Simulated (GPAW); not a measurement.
A run of GPAW 26.7.0:

run.py

```python
from ase import Atoms
from ase.filters import FrechetCellFilter
from ase.io import write
from ase.optimize import BFGS
from ase.units import GPa
from gpaw import GPAW, PW, setup_paths

setup_paths.insert(0, '.')

atoms = Atoms(['In', 'Ti', 'Ti', 'Ti'],
              cell=[[4.1562282633, 0.0, 0.0],
                    [0.0, 4.1562282633, 0.0],
                    [0.0, 0.0, 4.1562282633]],
              scaled_positions=[[0.0, 0.0, 0.0],
                                [0.5, 0.5, 0.0],
                                [0.5, 0.0, 0.5],
                                [0.0, 0.5, 0.5]],
              pbc=True)

calc = GPAW(mode=PW(600),
            xc='PBEsol',
            kpts={'size': (6, 6, 6), 'gamma': True},
            occupations={'name': 'fermi-dirac', 'width': 0.05},
            nbands=44,
            convergence={'density': 1e-05, 'forces': 0.0001},
            maxiter=150,
            txt='gpaw.txt')
atoms.calc = calc
opt = BFGS(FrechetCellFilter(atoms, scalar_pressure=10 * GPa), trajectory='relax.traj', logfile='-')
done = opt.run(fmax=0.02, steps=60)
calc.write('gs.gpw')
write('result.traj', atoms)
print('Converged:', done)
print('Cell:', atoms.cell.cellpar().round(4))
print('Volume:', round(atoms.get_volume(), 4))
print(atoms.get_scaled_positions().round(5))
```

Potentials or basis: PAW data sets generated in the run's folder for this functional, pw.

Command:

```sh
$ gpaw-setup -f PBEsol In Ti
$ OMP_NUM_THREADS=1 python run.py
```

Hardware: 1 thread of Intel(R) Xeon(R) Platinum 8488C (Sapphire Rapids) (shared host).

**Question.** How long does it take, and how much memory?

**Answer.** Wall time 100 s on 1 thread of Intel(R) Xeon(R) Platinum 8488C (Sapphire Rapids), with other jobs on the host, peak memory 0.25 GiB. Counts: scf iterations 42, plane waves 2440, bands 44, k points 20, ion steps 4.
